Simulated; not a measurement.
# What is wrong with this input? (GeSe$_{2}$)

The input below was meant for crystalline GeSe$_{2}$, with PBE, plane waves and PAW.

```yaml
crystal:
  lattice:
    - [-2.9683150457, 2.9683150457, 4.7856540259]
    - [2.9683150457, -2.9683150457, 4.7856540259]
    - [2.9683150457, 2.9683150457, -4.7856540259]
  atoms:
    - { symbol: Ge, position: [0.0, 2.9683, 2.3928] }
    - { symbol: Ge, position: [0.0, 0.0, 0.0] }
    - { symbol: Se, position: [1.4842, 1.5557, 3.5892] }
    - { symbol: Se, position: [1.5557, -1.4842, 5.9821] }
    - { symbol: Se, position: [1.4127, 4.4525, 1.1964] }
    - { symbol: Se, position: [1.4842, 1.4127, -1.1964] }
basis:
  ecutwfc: 420
kpoints:
  mp_grid: { grid: [6, 6, 6] }
hamiltonian:
  xc: pbe
scf:
  occupations: { method: gaussian, width: 0.1 }
  max_iter: 78
output:
  forces: true
  stress: true
  eigenvalues: true
```

Command:

```bash
dft run input.yaml --threads 1 --pin off --max-ram 2560MiB --backend cpu --events-out ev --progress --plain --runs-dir out
```

The program printed (HF is the Harris–Foulkes energy, dr2 the density residual in eV):

```text
Pseudopotential: Ge, paw, valence charge 14, recommended cutoff 420 eV (normal)
Pseudopotential: Se, paw, valence charge 16, recommended cutoff 420 eV (normal)
Crystal: 6 atoms, lattice volume = 168.664 Å³
Basis set: ecut = 420 eV, 3283 PW (Γ), exchange–correlation on 90×90×90 points (8 copies of the dense FFT grid, shifted against one another)
Bands: 56, of which v1, the nominal top of the filled ones, is band 46 counted from 1 (45 counted from 0)
Symmetry: 1 space group operations
Space group: P1 (ITA 1), of the structure as read, at distance tolerance 5.5e-5 Å
k-points: 112 of 216 (time reversal used)
Initial density: superposition of atomic densities, corrected by the library's trained network
SCF iter   1: HF=-53284.049693 eV  Δρ=4.54e0  dr2=5.54e4
SCF iter   2: HF=-37796.588389 eV  Δρ=3.08e0  dr2=2.21e4
SCF iter   3: HF=-30317.103029 eV  Δρ=9.35e-1  dr2=1.60e3
SCF iter   4: HF=-29806.741058 eV  Δρ=3.70e-1  dr2=2.50e2
   ...
SCF iter  14: HF=-29830.205573 eV  Δρ=2.94e-5  dr2=1.43e-6
SCF iter  15: HF=-29830.205574 eV  Δρ=9.71e-6  dr2=2.33e-7
SCF iter  16: F=-29830.205573 eV  HF=-29830.205573 eV  Δρ=3.15e-6  dr2=2.33e-8
SCF 1 converged in 16 iterations: F = -29830.205573 eV  dr2 = 2.33e-8
SCF converged after 16 iterations
Free energy (F): -29830.205573 eV
E sigma→0 (E₀):  -29830.197514 eV
Entropy (-TS):   -0.016120 eV (-2.687 meV/atom)
Fermi energy:    7.074757 eV
--- Forces (eV/Å), atoms counted from 1 ---
  atom   1  Ge    -0.15921824    -0.29346700     0.70050546
  atom   2  Ge     0.46171075     0.41061259    -0.84719793
  atom   3  Se     5.35833230    -0.63599605     4.30613980
  atom   4  Se  2729.95246781  1910.36430500   -78.63619720
  atom   5  Se    -4.58730577    -4.83511804     0.66557457
  atom   6  Se -2731.02598309 -1905.01035139    73.81113317
--- Stress (GPa, compression-positive) ---
     1628.888665    1141.635347     -62.318144
     1141.635349     803.411314     -51.919179
      -62.318146     -51.919180      30.123566
  P = ⅓ Tr σ = 820.8078 GPa (8208.078 kbar)
```

Question: What is the cause?
A. Cartesian positions typed as fractional ones
B. A Hubbard U on a shell that the atom lacks
C. An unconverged density accepted at the iteration limit
D. No spin polarisation on a magnet
E. A functional's name that the program doesn't know

Answer: A. The positions, taken modulo the cell, no longer form the crystal. The cure is fractional positions.

The change to the input (which also takes the smearing and iteration limit of the reference run):

```diff
 crystal:
   atoms:
-    - { symbol: Ge, position: [0.0, 2.9683, 2.3928] }
+    - { symbol: Ge, position: [0.75, 0.25, 0.5] }
-    - { symbol: Se, position: [1.4842, 1.5557, 3.5892] }
-    - { symbol: Se, position: [1.5557, -1.4842, 5.9821] }
-    - { symbol: Se, position: [1.4127, 4.4525, 1.1964] }
-    - { symbol: Se, position: [1.4842, 1.4127, -1.1964] }
+    - { symbol: Se, position: [0.63704322, 0.625, 0.51204322] }
+    - { symbol: Se, position: [0.375, 0.88704322, 0.01204322] }
+    - { symbol: Se, position: [0.875, 0.36295678, 0.98795678] }
+    - { symbol: Se, position: [0.11295678, 0.125, 0.48795678] }
 scf:
-  occupations: { method: gaussian, width: 0.1 }
-  max_iter: 78
+  occupations: { method: gaussian, width: 0.02 }
```

With the mended input the run converges and gives a pressure of 2.07 GPa, a largest force of 0.293 eV/Å, a gap on the mesh of 1.66 eV. The faulty run's energy lay 106 eV per atom higher.

The mended run took 29 s on 1 thread of Arm Neoverse V2 (shared host), peak memory 0.5 GiB.

This form isn't the usual stable structure of the compound.